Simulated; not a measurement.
# CO$_{2}$: from supercell energies to defect levels (O vacancy)

The calculation used DFT PBE+D3(BJ), scalar-relativistic, plane waves, PAW. (420 eV cutoff, 2×2×2 k-mesh, Gaussian smearing of 0.01 eV, collinear spin in charge +1 alone)

Host crystal, relaxed:

```xyz
6
Lattice="2.7956 -2.5133 0.0000 2.7956 2.5133 0.0000 0.0000 0.0000 6.7430" Properties=species:S:1:pos:R:3 pbc="T T T"
C     0.0000    0.0000    0.0000
C     2.7956    0.0000    3.3715
O     2.7956   -1.5747    6.0459
O     2.7956    1.5747    0.6971
O     2.7956   -0.9386    2.6744
O     2.7956    0.9386    4.0686
```

The O vacancy was set at (0.813, 0.187, 0.897) of the host cell, in a supercell of 48 sites (758 Å³), relaxed at fixed cell in each charge q. The host's Kohn–Sham gap is 6.53 eV and its static dielectric constant 2.1 (mean). For each charge: the supercell's free energy over the neutral one with q electrons exchanged at the valence band top, F(q) − F(0) + qE_v; the image-charge term; and the term that aligns the potential far from the defect with the host's.

| q | F(q) − F(0) + qE_v (eV) | image charge (eV) | alignment (eV) |
| --- | --- | --- | --- |
| +1 | 0.247 | 1.112 | -0.626 |
| 0 | 0.000 | 0.000 | 0.000 |

Add the terms and find the levels between neighbouring charges, ε(q/q′) = [A(q′) − A(q)]/(q − q′), with and without the two corrections.

A(q): 0.733 eV for +1, 0.000 eV for 0.
```csv
level,corrected (eV over E_v),uncorrected (eV)
(+1/0),-0.73,-0.25
```

As a check, a point charge in a simple cubic cell of this volume has q²αe²/(2εL) = 1.090 q² eV (e² = 14.40 eV Å, α = 2.837, L = 9.12 Å); the shape of the real cell and the anisotropy of ε can change it somewhat. The term grows as q², so it pushes donor levels down and acceptor levels up. The program doubts the alignment for q = +1, so levels beside it are uncertain by about that term.

Which of these charges is lowest with the Fermi level at the valence band top, at mid-gap and at the conduction band bottom?

The line A(q) + qE_F that lies lowest gives the charge: 0 at E_F = 0.00 eV, 0 at E_F = 3.27 eV, 0 at E_F = 6.53 eV. (+1/0) falls outside this Kohn–Sham gap, so the change of charge isn't reached within it; the real gap is usually wider and may hold a localised level, while a level that comes from a carrier in the host's bands only marks the band edge and moves with it. In charge +1 the cell has partly filled levels, from a carrier spread over the host's bands, a defect level that the small cell broadens into a band, or a degenerate defect level that the symmetric start can't split, so the levels beside it are doubtful. In charge +1 the extra carrier may sit in the host's bands, sampled away from their edge; a term of -0.73 eV would put the level beside it at that edge (it also undoes corrections that don't apply to a spread carrier) and isn't included above. Charges beyond those computed could lie lower near the band edges.

The neutral defect forms at 3.42 eV with atoms taken from and returned to the elements. What are the formation energies at those three Fermi levels, and what share of sites would hold the defect at 1200 K with E_F at mid-gap, if the host still stood at that temperature?

E_f = E_f(0) + A(q) + qE_F = 3.42, 3.42, 3.42 eV. In the dilute limit the share is exp(−E_f/k_BT) = exp(−3.418/0.1034) = 4.4×10⁻¹⁵, leaving out degeneracy and vibrational entropy. This is the O-rich limit; a poorer supply of O lowers E_f, in a binary host by up to its heat of formation per O atom. The small cell and the narrow Kohn–Sham gap leave errors of tenths of an eV or more, which change the share by orders of magnitude.

4 further runs of this set didn't finish or converge.

Wall time of the runs, where recorded: PBE+D3(BJ) single point (48 atoms), 5 s on 4 threads of Intel Xeon 6975P-C (Granite Rapids); PBE+D3(BJ) relaxation (2 runs, 47 atoms), 3.8 to 10 min each on 4 threads of Arm Neoverse V1. Launch command: `dft run input.yaml --threads 4 --pin off --max-ram 6144MiB --backend cpu --events-out ev --progress --plain --runs-dir out`. Each time covers all that its run computed. The machines were shared, so the times are rough. The program was a development build.
